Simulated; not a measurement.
**ZnAg: properties at the relaxed cell**

One table from this session's results is given with a row withheld; the runs are named, their logs left out.

Method: DFT PBE, scalar-relativistic, plane waves, PAW.

## The structure to begin with

It takes space group Pm-3m (No. 221, cubic). The conventional cell has a = 3.183 Å, b = 3.183 Å, c = 3.183 Å, α = 90.00°, β = 90.00°, γ = 90.00°. Around Zn (site symmetry m-3m) lie 8 Ag at 2.76 Å. Ag (site symmetry m-3m) is surrounded by 8 Zn at 2.76 Å.

Coordinates:

```
CELL_PARAMETERS angstrom
3.18251 0.00000 0.00000
0.00000 3.18251 0.00000
0.00000 0.00000 3.18251
ATOMIC_POSITIONS crystal
Zn 0.50000 0.50000 0.50000
Ag 0.00000 0.00000 0.00000
```

This cell was relaxed beforehand with the same method: volume 16.12 Å³/atom, gap on the mesh none (metal).

The first run:

Input file input.yaml:

```yaml
crystal:
  lattice:
    - [3.1825055704, 0.0, 0.0]
    - [0.0, 3.1825055704, 0.0]
    - [0.0, 0.0, 3.1825055704]
  atoms:
    - { symbol: Zn, position: [0.5, 0.5, 0.5] }
    - { symbol: Ag, position: [0.0, 0.0, 0.0] }
basis:
  ecutwfc: 420
kpoints:
  mp_grid: { grid: [14, 14, 14] }
hamiltonian:
  xc: pbesol
scf:
  occupations: { method: gaussian, width: 0.1 }
output:
  forces: true
  stress: true
  eigenvalues: true
relax:
  adjacent_minimum: "off"
  f_tol: 0.005
  max_steps: 50
  cell: { stress_tol: 0.05 }
```

The run is started by

```
> dft run input.yaml --threads 1 --pin off --max-ram 2560MiB --backend cpu --events-out ev --progress --plain --runs-dir out
```

Among the steps run: Relaxing with PBEsol; Relaxing with LDA; The cell under PBE+D3(BJ).

One table of the session follows, with a row left open; its other results are not shown here.

It belongs to the step «One structure, several functionals». 

```
functional  a (Å)  b (Å)  c (Å)  volume (Å³/atom)
       PBE  3.183  3.183  3.183             16.12
    PBEsol  3.116  3.116  3.116             15.13
       LDA  3.076  3.076  3.076             14.55
PBE+D3(BJ)      ?      ?      ?                 ?
```

Estimate the missing values for PBE+D3(BJ).

The run gave: a (Å): 3.127; b (Å): 3.127; c (Å): 3.127; volume (Å³/atom): 15.28. In the column «a (Å)» it lies between PBEsol (3.116) and PBE (3.183).

Wall time of the runs with 2 atoms in the input, where recorded: PBE cell relaxation, 11 s; PBEsol cell relaxation, 20 s; PBE+D3(BJ) cell relaxation, 22 s; LDA cell relaxation, 25 s; PBE single point with spin-orbit coupling, 44 s. They ran on one thread of Intel Xeon Platinum 8559C (Emerald Rapids), where recorded. The times give a sense of scale, and aren't a controlled comparison. Some hosts were shared with other jobs. The program was a development build.
